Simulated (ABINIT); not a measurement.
**ScSi: single point with LDA**

Crystal: ScSi.

```
CELL_PARAMETERS angstrom
1.99696 -4.95349 0.00000
1.99696 4.95349 0.00000
0.00000 0.00000 3.66745
ATOMIC_POSITIONS crystal
Sc 0.86079 0.13921 0.25000
Sc 0.13921 0.86079 0.75000
Si 0.58056 0.41944 0.25000
Si 0.41944 0.58056 0.75000
```

The cell is a database's computed one.

* Program: ABINIT 10.8.3 (patched build)
* Task: single point
* Functional: LDA
* Potentials or basis: PseudoDojo NC SR LDA v0.4.1 standard
* Cutoff: 952 eV
* k mesh: 5 × 5 × 5
* Occupations: fermi-dirac, width 0.05 eV
* Spin: no spin polarisation

The pressure is -6.0 GPa, the largest force is 0.100 eV/Å and the band gap on the k mesh is none (metal or under the smearing width). The valence electrons inside the program's atomic spheres are Sc 8.49; Si 1.80.

Forces on the atoms (eV/Å):
```
Sc   0.000 -0.100  0.000
Sc   0.000  0.100  0.000
Si   0.000 -0.055  0.000
Si   0.000  0.055  0.000
```

Stress tensor (GPa, compression positive):
```
-6.73  0.00  0.00
 0.00 -6.22  0.00
 0.00  0.00 -4.97
```

Levels at points of the mesh, in eV from the Fermi level:
```tsv
k point	band 11	band 12	band 13	band 14	band 15	band 16	band 17	band 18	band 19
(0.00, 0.00, 0.00)	-3.06	-2.09	-1.43	-1.03	0.16	0.79	1.47	1.97	2.02
```

Run time: 3.8 min on 1 thread of Arm Neoverse V1 (shared host), peak memory 0.11 GiB.
